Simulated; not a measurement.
Runs of the program on CuO. The structure is orthorhombic, space group Cccm (No. 66). Conventional cell: a = 3.982 Å, b = 4.307 Å, c = 5.156 Å, α = 90.00°, β = 90.00°, γ = 90.00°. Cu (site symmetry 2/m) has 4 O at 1.95 Å as nearest neighbours. O (site symmetry 222) has 4 Cu at 1.95 Å as nearest neighbours. Measurements of this composition are mostly on another form, of space group No. 15.

| task | level | U | cell | k mesh | cutoff (eV) | points for each segment of the path | hubbard projectors | double counting | gap on the mesh (eV) | pressure (GPa) |
| --- | --- | --- | --- | --- | --- | --- | --- | --- | --- | --- |
| band structure | PBEsol+U | Cu d U = 5.3 eV | as given | 9 × 9 × 5 | 420 | 14 | ortho-atomic (the default) | fll (the default) | none | (a) |
| relaxation of cell and atoms | BLYP+D3(BJ) | - | relaxed | 9 × 9 × 5 | 420 | - | - | - | none | 0.0 |
| band structure | r2SCAN+U | Cu d U = 4.5 eV | as given | 9 × 9 × 5 | 500 | 14 | ortho-atomic (the default) | fll (the default) | none | -2.7 |
| band structure | PBEsol | - | as given | 9 × 9 × 5 | 420 | 14 | - | - | none | -6.0 |
| phonons | LDA | - | as given | 8 × 8 × 5 | 420 | - | - | - | none | - |

Alike in all rows: potentials or basis built-in PAW; no spin polarisation; smearing fermi-dirac 0.05 eV.

**Question.** Estimate the missing entries.

**Answer.** (a) -3.2.

Caveats: the run has no spin polarisation; the PAW data sets come from PBE, with cores solved anew for the run's functional, which leaves a small shift of forces and pressure; semilocal functionals often make such compounds metallic where correlation or magnetic order opens a gap, which also shifts bond lengths (some runs); U without spin polarisation on a metal has little footing (some runs); the plane-wave basis is chosen anew once the cell has moved, so the energies of steps on either side of that aren't comparable (some runs); pairwise dispersion overbinds metals, which lowers pressure and volume (some runs).

A gap of «none» marks a metal or a gap under the smearing width.

Runs at the PBE level aren't shown here.

Wall time of the runs: PBEsol band structure (4 atoms), 5.4 s; PBEsol+U band structure (4 atoms), 7.3 s; r2SCAN+U band structure (4 atoms), 16 s; BLYP+D3(BJ) cell relaxation (4 atoms), 25 s; LDA phonon run, 52 s. They ran on 2 threads of Arm Neoverse V2. Launch command: `dft run input.yaml --threads 2 --pin off --max-ram 5632MiB --backend cpu --events-out ev --progress --plain --runs-dir out`. This isn't a like-for-like benchmark. The hosts were shared with other jobs. The program was a development build.
